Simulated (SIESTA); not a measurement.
# MnS: equation of state with PBEsol

The system is MnS.

```
Mn S
1.0
     0.00000    2.60450    2.60450
     2.60450    0.00000    2.60450
     2.60450    2.60450    0.00000
Mn S
1 1
Direct
  0.00000 0.00000 0.00000
  0.50000 0.50000 0.50000
```

```yaml
Program: SIESTA 5.4.2
Task: equation of state
Functional: PBEsol
Potentials_or_basis: PseudoDojo 0.4 standard (PBEsol files)
Basis: DZP (energy shift 0.003 Ry; two zetas on semicore shells)
Grid_cutoff: 800 Ry
Energy_shift: 0.003 Ry
k_mesh: 9 × 9 × 9
Occupations: fermi-dirac, width 0.05 eV
Spin: collinear spin, ferromagnetic start
Starting_moments: "[4.0, 0.0] μB"
```

```yaml
Equilibrium_volume: "15.71 Å³/atom (rough: see the caveat)"
Bulk_modulus: 61 GPa (rough)
```

Energy against volume, from the lowest point:
```
volume (Å³/atom)  energy (meV/atom)
          16.607               0.00
          16.961               8.12
          17.314              18.61
          17.667              31.18
          18.021              45.54
          18.374              61.77
          18.727              79.62
```

All runs of the series together: 6.1 min on 1 thread of Intel(R) Xeon(R) Platinum 8488C (Sapphire Rapids), with other jobs on the host.

Caveat: the fit is doubtful: noisy points or a state that changes with volume; the minimum lies near or beyond the end of the volumes run; short orbitals over semicore shells can move pressures by several GPa; the basis of atomic orbitals isn't converged, which shifts pressures, moduli and gaps.
